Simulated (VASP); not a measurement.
# TiSe (P6_3/mmc) in VASP: further runs

Aim: see how the results for TiSe move with the level of theory and the settings. Levels: PBE, RPBE, PBEsol. Tasks: equation of state, band structure.

Program: VASP 6.6.1. These are calculated values, not measurements. Logs are shortened: lines on timing, memory, paths and dates and some standing lists are left out, and cuts for length are marked.

## Step 1: The structure

Symmetry: P6_3/mmc, No. 194, hexagonal system. Conventional cell: a = 3.559 Å, b = 3.559 Å, c = 6.220 Å, α = 90.00°, β = 90.00°, γ = 120.00°. Se (site symmetry -6m2) is surrounded by 6 Ti at 2.58 Å. Ti (site symmetry -3m) has 6 Se at 2.58 Å as nearest neighbours.

## Step 2: Equation of state, PBE

Input file run.py:

```python
from ase.calculators.vasp import Vasp
from ase.eos import EquationOfState
from ase.io import Trajectory
from ase.io import read
from ase.units import GPa

atoms = read('TiSe.cif')
calc = Vasp(
    directory='calc',
    xc='pbe',
    pp='PBE',
    setups='minimal',
    pp_version='54',
    prec='Accurate',
    encut=500,
    ediff=1e-07,
    ismear=-5,
    sigma=0.05,
    lreal=False,
    lasph=True,
    nelm=80,
    algo='Normal',
    isif=2,
    lwave=False,
    lcharg=False,
    kpts=[9, 9, 5],
    gamma=True,
)
atoms.calc = calc
cell = atoms.cell.copy()
volumes, energies = [], []
traj = Trajectory('eos.traj', 'w')
for x in [0.94, 0.96, 0.98, 1.0, 1.02, 1.04, 1.06]:
    atoms.set_cell(cell * x ** (1 / 3), scale_atoms=True)
    volumes.append(atoms.get_volume())
    energies.append(atoms.get_potential_energy())
    traj.write(atoms)
    print(f'{x:5.2f} {volumes[-1]:12.5f} {energies[-1]:14.6f}')

v0, e0, B = EquationOfState(volumes, energies, eos='birchmurnaghan').fit()
print(f'V0 = {v0:.4f} A^3, E0 = {e0:.6f} eV, B = {B / GPa:.2f} GPa')
```

Input file TiSe.cif:

```cif
data_TiSe
_cell_length_a 3.55900000
_cell_length_b 3.55900000
_cell_length_c 6.22000000
_cell_angle_alpha 90.00000000
_cell_angle_beta 90.00000000
_cell_angle_gamma 120.00000000
_space_group_name_H-M_alt 'P1'
_space_group_name_Hall 'P 1'
_space_group_IT_number 1
loop_
_space_group_symop_operation_xyz
'x,y,z'
loop_
_atom_site_label
_atom_site_type_symbol
_atom_site_symmetry_multiplicity
_atom_site_Wyckoff_symbol
_atom_site_fract_x
_atom_site_fract_y
_atom_site_fract_z
_atom_site_occupancy
Se1 Se 1 a 0.6666666667 0.3333333333 0.7500000000 1
Se2 Se 1 a 0.3333333333 0.6666666667 0.2500000000 1
Ti1 Ti 1 a 0.0000000000 0.0000000000 0.5000000000 1
Ti2 Ti 1 a 0.0000000000 0.0000000000 0.0000000000 1
```

Potentials or basis: VASP PAW PBE potentials, release 54 (Se, Ti).

Run with:

```
$ python run.py
```

The log of the run:

```text
0.94     64.13644     -26.413313
 0.96     65.50104     -26.516900
 0.98     66.86565     -26.592184
 1.00     68.23025     -26.642097
 1.02     69.59486     -26.669266
 1.04     70.95946     -26.676057
 1.06     72.32407     -26.664570
V0 = 70.7608 A^3, E0 = -26.676256 eV, B = 112.98 GPa
```

OUTCAR:

```text
ENCUT = 500.000000
   EDIFF = 1.00e-07
   GGA = PE
   PREC = Accurate
   ISIF = 2
   ISMEAR = -5
   NELM = 80
   LASPH = .TRUE.
   LREAL = .FALSE.

 ion  position               nearest neighbor table
   1  0.667  0.333  0.750-   3 2.63   4 2.63   3 2.63   4 2.63   3 2.63   4 2.63
   2  0.333  0.667  0.250-   3 2.63   4 2.63   3 2.63   4 2.63   3 2.63   4 2.63
   3  0.000  0.000  0.500-   1 2.63   2 2.63   1 2.63   2 2.63   1 2.63   2 2.63   4 3.17   4 3.17

   4  0.000  0.000  0.000-   1 2.63   2 2.63   1 2.63   2 2.63   1 2.63   2 2.63   3 3.17   3 3.17

  LATTYP: Found a hexagonal cell.
 ALAT       =     3.6288020350
 C/A-ratio  =     1.7476819331

  Lattice vectors:

 A1 = (   3.6288020350,   0.0000000000,   0.0000000000)
 A2 = (  -1.8144010175,   3.1426347476,   0.0000000000)
 A3 = (   0.0000000000,   0.0000000000,   6.3419917555)

Analysis of symmetry for initial positions (statically):
=====================================================================
 Subroutine PRICEL returns:
 Original cell was already a primitive cell.

 Routine SETGRP: Setting up the symmetry group for a
 hexagonal supercell.

 Subroutine GETGRP returns: Found 24 space group operations
 (whereof 12 operations were pure point group operations)
 out of a pool of 24 trial point group operations.

The static configuration has the point symmetry D_3d.
 The point group associated with its full space group is D_6h.

Analysis of symmetry for dynamics (positions and initial velocities):
=====================================================================
 Subroutine PRICEL returns:
 Original cell was already a primitive cell.

 Routine SETGRP: Setting up the symmetry group for a
 hexagonal supercell.

 Subroutine GETGRP returns: Found 24 space group operations
 (whereof 12 operations were pure point group operations)
 out of a pool of 24 trial point group operations.

The dynamic configuration has the point symmetry D_3d.
 The point group associated with its full space group is D_6h.

 Subroutine INISYM returns: Found 24 space group operations
 (whereof 12 operations are pure point group operations),
 and found     1 'primitive' translations

----------------------------------------------------------------------------------------

                                     Primitive cell

  volume of cell :      72.3241

  direct lattice vectors                    reciprocal lattice vectors
     3.628802035  0.000000000  0.000000000     0.275573038  0.159102167  0.000000000
    -1.814401018  3.142634748  0.000000000     0.000000000  0.318204335  0.000000000
     0.000000000  0.000000000  6.341991755     0.000000000  0.000000000  0.157679171

  length of vectors
     3.628802035  3.628802035  6.341991755     0.318204335  0.318204335  0.157679171

  position of ions in fractional coordinates (direct lattice)
     0.666666667  0.333333333  0.750000000
     0.333333333  0.666666667  0.250000000
     0.000000000  0.000000000  0.500000000
     0.000000000  0.000000000  0.000000000

  ion indices of the primitive-cell ions
   primitive index   ion index
                 1           1
                 2           2
                 3           3
                 4           4

----------------------------------------------------------------------------------------

 KPOINTS: KPOINTS created by Atomic Simulation Env

Automatic generation of k-mesh.
 Grid dimensions read from file:
 generate k-points for:    9    9    5

 Generating k-lattice:

  Cartesian coordinates                     Fractional coordinates (reciprocal lattice)
     0.030619226  0.017678019  0.000000000     0.111111111 -0.000000000  0.000000000
     0.000000000  0.035356037  0.000000000     0.000000000  0.111111111  0.000000000
     0.000000000  0.000000000  0.031535834     0.000000000  0.000000000  0.200000000

  Length of vectors
     0.035356037  0.035356037  0.031535834

  Shift w.r.t. Gamma in fractional coordinates (k-lattice)
     0.000000000  0.000000000  0.000000000

 TETIRR: Found    371 inequivalent tetrahedra from     2430

 Subroutine IBZKPT returns following result:
 ===========================================

 Found     36 irreducible k-points:

 Following reciprocal coordinates:
            Coordinates               Weight
  0.000000  0.000000  0.000000      1.000000
  0.111111  0.000000  0.000000      6.000000
  0.222222 -0.000000  0.000000      6.000000
  0.333333  0.000000  0.000000      6.000000
  0.444444 -0.000000  0.000000      6.000000
  0.111111  0.111111  0.000000      6.000000
[... 16 lines left out ...]
  0.333333  0.222222  0.200000     24.000000
  0.333333  0.333333  0.200000      4.000000
 [... further k-points ...]
   k-points           NKPTS =     36   k-points in BZ     NKDIM =     36   number of bands    NBANDS=     14
   number of dos      NEDOS =    301   number of ions     NIONS =      4
   total plane-waves  NPLWV =  37632
   dimension x,y,z NGX =    28 NGY =   28 NGZ =   48
   dimension x,y,z NGXF=    56 NGYF=   56 NGZF=   96
   ions per type =               2   2
   NGX,Y,Z   is equivalent  to a cutoff of  12.83, 12.83, 12.58 a.u.
   NGXF,Y,Z  is equivalent  to a cutoff of  25.66, 25.66, 25.16 a.u.
 SYSTEM =  unknown system
   PREC   = accura    normal or accurate (medium, high low for compatibility)
   ISTART =      0    job   : 0-new  1-cont  2-samecut
   ICHARG =      2    charge: 1-file 2-atom 10-const
   ISPIN  =      1    spin polarized calculation?
   LNONCOLLINEAR =      F non collinear calculations
   LSORBIT =      F    spin-orbit coupling
   LASPH  =      T    aspherical Exc in radial PAW
   ENCUT  =  500.0 eV  36.75 Ry    6.06 a.u.   6.62  6.62 11.56*2*pi/ulx,y,z
   NELM   =     80;   NELMIN=  2; NELMDL=  0     # of ELM steps
   EDIFF  = 0.1E-06   stopping-criterion for ELM
   LREAL  =      F    real-space projection
   EDIFFG = 0.1E-05   stopping-criterion for IOM
   NSW    =      0    number of steps for IOM
   IBRION =     -1    ionic relax: 0-MD 1-quasi-New 2-CG
   NFREE  =      0    steps in history (QN), initial steepest desc. (CG)
   ISIF   =      2    stress and relaxation
   ISYM   =      2    0-nonsym 1-usesym 2-fastsym
   POTIM  = 0.5000    time-step for ionic-motion
   TEBEG  =    0.0;   TEEND  =   0.0 temperature during run
   PSTRESS=    0.0 pullay stress
   NELECT =      20.0000    total number of electrons
   NUPDOWN=      -1.0000    fix difference up-down
   EMIN   =  10.00;   EMAX   =-10.00  energy-range for DOS
   EFERMI =   0.00;   METHOD = LEGACY
   ISMEAR =    -5;   SIGMA  =   0.05  broadening in eV -4-tet -1-fermi 0-gaus
   EFERMI_NEDOS =   21; number of points for ismear=-14 and -15
   IALGO  =     38    algorithm
   IMIX   =      4    mixing-type and parameters
     AMIX     =   0.40;   BMIX     =  1.00
     AMIX_MAG =   1.60;   BMIX_MAG =  1.00
  volume/ion in A,a.u.               =      18.08       122.02
  Fermi-wavevector in a.u.,A,eV,Ry     =   1.066573  2.015531 15.477685  1.137578
  Thomas-Fermi vector in A             =   2.202162
   LORBIT       =      0    0 simple, 1 ext, 2 COOP (PROOUT), +10 PAW based schemes
   GGA     = PE    functional components
   LHFCALC =     F    Hartree Fock is set to
   AEXX    =    0.0000 exact exchange contribution
   IVDW    =     0    specifies the selected vdW correction
   LEPSILON=     F    determine dielectric tensor
   LRPA    =     F    only Hartree local field effects (RPA)
 non-spin polarized calculation
 Fermi weights with tetrahedron method with Bloechl corrections
  energy-cutoff  :      500.00
  volume of cell :       72.32
 maximum number of plane-waves:      1871
 NGX is ok and might be reduce to    28
   NGX = 13   NGY = 13   NGZ = 23

 number of electron      20.0000001 magnetization

 Free energy of the ion-electron system (eV)
  ---------------------------------------------------
  ext. energy  EPLUGINS =         0.00000000
  ---------------------------------------------------
  free energy    TOTEN  =       -26.66457038 eV

  energy without entropy =      -26.66457038  energy(sigma->0) =      -26.66457038

 E-fermi :   5.5571     XC(G=0): -10.8270

 val. band max:        5.6946330564   @ k =   0.3333   0.3333   0.0000
 cond. band min:       5.5821061245   @ k =   0.1111   0.0000   0.0000
 fundamental gap:     -0.1125269319
 Fermi energy:         5.5570689983

 k-point     1 :       0.0000    0.0000    0.0000
  band No.  band energies     occupation
      1      -9.9248      2.00000
      2      -8.7374      2.00000
      3      -1.7054      2.00000
      4       1.5606      2.00000
      5       1.5606      2.00000
      6       3.2853      2.00000
      7       3.8668      2.00000
      8       3.9027      2.00000
      9       3.9027      2.00000
     10       5.1663      2.00000
     11       5.1663      2.00000
     12       5.1769      2.92261
     13       5.1769      1.94213
     14       6.6052      0.00000
[... 375 lines left out ...]
 k-point    24 :       0.3333    0.3333    0.2000
  band No.  band energies     occupation
      1      -8.4226      2.00000
      2      -8.4226      2.00000
      3      -0.5517      2.00000
      4      -0.2762      2.00000
      5      -0.2762      2.00000
      6       0.9417      2.00000
      7       0.9417      2.00000
      8       0.9488      2.00000
      9       5.5998      1.85980
     10       5.5998      1.05184
     11       5.8012      0.00000
     12       6.3135      0.00000
     13       6.3135      0.00000
     14       6.8012      0.00000

 [... further k-points ...]

------------------------ aborting loop because EDIFF is reached ----------------------------------------

  FORCE on cell =-STRESS in cart. coord.  units (eV):
  Direction    XX          YY          ZZ          XY          YZ          ZX
  --------------------------------------------------------------------------------------
  -------------------------------------------------------------------------------------
  Total       -2.1615074     -2.1615074      1.1314924     -0.0000000     -0.0000000     -0.0000000
  in kB      -47.8833428    -47.8833428     25.0656722     -0.0000000     -0.0000000     -0.0000000
  external PRESSURE =     -23.5670045 kB  Pullay stress =       0.0000000 kB

 VOLUME and BASIS-vectors are now :
 -----------------------------------------------------------------------------
  energy-cutoff  :      500.00
  volume of cell :       72.32
      direct lattice vectors                 reciprocal lattice vectors
     3.628802035  0.000000000  0.000000000     0.275573038  0.159102167  0.000000000
    -1.814401018  3.142634748  0.000000000     0.000000000  0.318204335  0.000000000
     0.000000000  0.000000000  6.341991755     0.000000000  0.000000000  0.157679171

 POSITION                                       TOTAL-FORCE (eV/Angst)
 -----------------------------------------------------------------------------------
      1.81440      1.04754      4.75649         0.000000     -0.000000      0.000000
     -0.00000      2.09509      1.58550        -0.000000      0.000000      0.000000
      0.00000      0.00000      3.17100        -0.000000      0.000000      0.000000
      0.00000      0.00000      0.00000        -0.000000      0.000000      0.000000
 -----------------------------------------------------------------------------------
    total drift:                               -0.000000      0.000000     -0.000000

  FREE ENERGIE OF THE ION-ELECTRON SYSTEM (eV)
  ---------------------------------------------------
  free  energy   TOTEN  =       -26.6645703761 eV

  energy  without entropy=      -26.6645703761  energy(sigma->0) =      -26.66457038
```

INCAR:

```text
ENCUT = 500.000000
SIGMA = 0.050000
EDIFF = 1.00e-07
ALGO = Normal
GGA = PE
PREC = Accurate
ISIF = 2
ISMEAR = -5
NELM = 80
LASPH = .TRUE.
LCHARG = .FALSE.
LWAVE = .FALSE.
LREAL = .FALSE.
```

It took 2.2 min on 1 thread of Intel Xeon 6975P-C (Granite Rapids), shared host; peak memory 0.2 GiB.

What came out:

```yaml
Equilibrium_volume: 17.69 Å³/atom
Bulk_modulus_at_fixed_shape_and_positions: 113 GPa
Pressure_derivative_of_the_bulk_modulus: 4.6
```

Energy against volume, from the lowest point:
```tsv
volume (Å³/atom)	energy (meV/atom)
16.034	65.69
16.375	39.79
16.716	20.97
17.058	8.49
17.399	1.70
17.740	0.00
18.081	2.87
```

Caveat: the cell was scaled at fixed shape and fractional positions, which overstates the stiffness of a crystal with free parameters, most of all of layers and chains.

[end of part 1 of 2]
